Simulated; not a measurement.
Runs of the program on Si. It takes space group I4_1/amd (No. 141, tetragonal). The conventional cell has a = 4.743 Å, b = 4.743 Å, c = 2.659 Å, α = 90.00°, β = 90.00°, γ = 90.00°. Around Si (site symmetry -4m2) lie 6 Si at 2.46 to 2.66 Å. This isn't the form of Si at room conditions, which is diamond.

```tsv
task	level	points for each segment of the path	gap on the mesh (eV)	V0 of scaled cells (Å³/atom)	B0 (GPa)
equation of state	HSE06	-	-	15.14	120
band structure	HSE06	4	none	-	-
single point	PBE0	-	none	-	-
equation of state	PBE0	-	-	15.06	(a)
```

Alike in all rows: potentials or basis built-in PAW; no spin polarisation; cell as given; k mesh 8 × 8 × 8; cutoff (eV) 420; smearing fermi-dirac 0.05 eV.

Problem. Fill in the values left out.

Solution. (a) 125.

Caveats: the PAW data sets come from PBE, with cores solved anew for the run's functional, which leaves a small shift of forces and pressure; the cell was scaled at fixed shape and fractional positions, which overstates the stiffness of a crystal with free parameters, most of all of layers and chains (some runs).

A k mesh can miss the band edges.

A gap of «none» marks a metal or a gap under the smearing width.

Not every run made on this cell is shown here.

Run times: 4 timed runs behind this (inputs of 2 atoms) needed 43 s to 5.3 min of wall time each, on 2 threads of AMD EPYC 7R13 (Zen 3), plus one NVIDIA H100 GPU for 2 of the runs. The hosts were shared, so the times are rough. The program was a development build.
